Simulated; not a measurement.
The system is Cu.

```xyz
4
Lattice="2.5308 0.0000 0.0000 -1.2654 2.1917 0.0000 0.0000 0.0000 8.2618" Properties=species:S:1:pos:R:3 pbc="T T T"
Cu    1.2654    0.7306    6.1964
Cu    0.0000    0.0000    4.1309
Cu    0.0000    1.4611    2.0655
Cu    0.0000    0.0000    0.0000
```

This isn't the form of Cu at room conditions, which is fcc.

Program: an electronic-structure code. Alike in all runs: task band structure; no spin polarisation; cell as given; k mesh 12 × 12 × 4; cutoff (eV) 279; smearing fermi-dirac 0.05 eV; basis error allowed 0.002 eV/atom.

Question: Order these runs on this cell by their pressure, lowest first.
A. level LDA; potentials or basis all-electron LAPW, scalar-relativistic
B. level PBEsol; potentials or basis all-electron LAPW, scalar-relativistic
C. level PBEsol; potentials or basis all-electron LAPW, non-relativistic
D. level r2SCAN; potentials or basis all-electron LAPW, scalar-relativistic

Answer: A (-8.3 GPa), B (-1.9 GPa), D (-0.2 GPa), C (2.7 GPa).

Not every run made on this cell is shown here.

Run times: 4 timed runs behind this (inputs of 4 atoms) needed 28 to 38 s of wall time each, on 2 threads of Arm Neoverse V2 or Intel Xeon Platinum 8259CL (Skylake/Cascade Lake). The hosts were shared, and the program was a development build.
